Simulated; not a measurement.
CuO:

```
Cu O
1.0
     2.87950    0.00000    0.00000
     0.03907    2.87928    0.00000
     0.01750    0.01724    5.17634
Cu O
2 2
Direct
  0.00000 0.50000 0.00000
  0.50000 0.00000 0.50000
  0.99842 0.00167 0.74989
  0.00158 0.99833 0.25011
```

The cell comes from a database or a generator and needn't be the stable form of this composition.

* Program: an electronic-structure code
* Task: relaxation of cell and atoms
* Functional: RPBE
* Potentials or basis: built-in PAW
* Cutoff: 420 eV (not typed: the program's choice for these potentials)
* k mesh: 9 × 9 × 5
* Occupations: fermi-dirac, width 0.05 eV
* Spin: no spin polarisation

At the start: volume 10.73 Å³/atom.

Question: Where does the relaxation end?

Answer: It ends after 9 steps and the volume is 11.61 Å³/atom (+8.2 %); space group P4_2/mmc (No. 131, to 0.05 Å).

Step by step:
| step | energy change (eV) | largest force (eV/Å) | volume (Å³) |
| --- | --- | --- | --- |
| 1 | 0.0000 | 0.0110 | 42.92 |
| 2 | -0.0772 | 0.0078 | 44.54 |
| 3 | -0.0985 | 0.0044 | 46.04 |
| 4 | -0.0983 | 0.0018 | 46.19 |
| 5 | -0.0983 | 0.0015 | 46.19 |
| 6 | -0.1160 | 0.0015 | 46.19 |
| 7 | -0.1158 | 0.0009 | 46.41 |
| 8 | -0.1157 | 0.0002 | 46.44 |
| 9 | -0.1166 | 0.0002 | 46.44 |

Final structure:
```
Cu O
1.0
     2.99048   -0.01698   -0.00452
     0.02360    2.99038   -0.00451
     0.00995    0.00982    5.19249
Cu O
2 2
Direct
  0.00000 0.50000 0.00000
  0.50000 0.00000 0.50000
  0.99988 0.00012 0.75000
  0.00012 0.99988 0.25000
```

Caveat: the plane-wave basis is chosen anew once the cell has moved, so the energies of steps on either side of that aren't comparable; the pressure holds a Pulay correction of +0.6 GPa for the finite cutoff; the run has no spin polarisation; the PAW data sets come from PBE, with cores solved anew for the run's functional, which leaves a small shift of forces and pressure.

Timing: a run of the RPBE cell relaxation behind this (4 atoms in its input) took 65 s on 2 threads of Arm Neoverse V1, with a peak memory of 0.49 GiB. The command was `dft run input.yaml --threads 2 --pin off --max-ram 5632MiB --backend cpu --events-out ev --progress --plain --runs-dir out`. The host was shared with other jobs. The program was a development build.
